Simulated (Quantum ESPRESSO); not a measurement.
Set up this calculation in Quantum ESPRESSO 7.5, as an ASE script.

```
Task                : single point
Functional          : PBE
Potentials or basis : SSSP 1.3 efficiency PBE
Cutoff              : 748 eV
Density cutoff      : 5987 eV
k mesh              : 8 × 8 × 4
Occupations         : fermi-dirac, width 0.05 eV
Spin                : no spin polarisation
Mixing beta         : 0.5
Most SCF iterations : 120
SCF threshold       : 6e-10 Ry
```

The structure of GeI2 lies in GeI2.xyz:

```xyz
3
Lattice="4.1300000000 0.0000000000 0.0000000000 -2.0650000000 3.5766849176 0.0000000000 0.0000000000 0.0000000000 6.7900000000" Properties=species:S:1:pos:R:3 pbc="T T T"
I      2.0650000002      1.1922283057      5.0925000000
I     -0.0000000002      2.3844566119      1.6975000000
Ge     0.0000000000      0.0000000000      0.0000000000
```

The input as run:

run.py

```python
import numpy as np
from ase.calculators.espresso import Espresso, EspressoProfile
from ase.io import read

atoms = read('GeI2.xyz')

input_data = {
    'control': {'calculation': 'scf', 'prefix': 'pwscf', 'outdir': './tmp', 'tprnfor': True, 'tstress': True, 'disk_io': 'nowf'},
    'system': {'ecutwfc': 55.0, 'ecutrho': 440.0, 'nbnd': 21, 'occupations': 'smearing', 'smearing': 'fd', 'degauss': 0.00367493},
    'electrons': {'conv_thr': 6e-10, 'electron_maxstep': 120, 'mixing_beta': 0.5},
}
pseudopotentials = {'Ge': 'ge_pbe_v1.4.uspp.F.UPF', 'I': 'I.pbe-n-kjpaw_psl.0.2.UPF'}
profile = EspressoProfile(command='pw.x', pseudo_dir='pseudo')
dft = Espresso(profile=profile, input_data=input_data, pseudopotentials=pseudopotentials, kpts=(8, 8, 4), koffset=(0, 0, 0))
atoms.calc = dft

print(f'energy {atoms.get_potential_energy():.8f} eV')
print('forces (eV/A)')
print(np.round(atoms.get_forces(), 6))
print('stress (eV/A^3, Voigt)')
print(np.round(atoms.get_stress(), 8))
print(f'Fermi level {dft.get_fermi_level():.4f} eV')
```

Potentials or basis: SSSP 1.3 efficiency PBE.

Launch:

```sh
$ OMP_NUM_THREADS=1 python run.py
```

Results of the run:

* Pressure: 4.0 GPa
* Largest force: 0.467 eV/Å
* Band gap on the k mesh: 1.90 eV, indirect (least direct gap 1.94 eV)

Caveat: spin-orbit coupling is left out, which moves the levels of the heavy elements; the cell's inner coordinates are idealised or old, which leaves forces on the atoms; this functional lacks dispersion, which binds the layers, so the pressure and a relaxed spacing across them are unreliable.

Run time: 60 s on 1 thread of Arm Neoverse V1, on a shared host, peak memory 0.45 GiB.
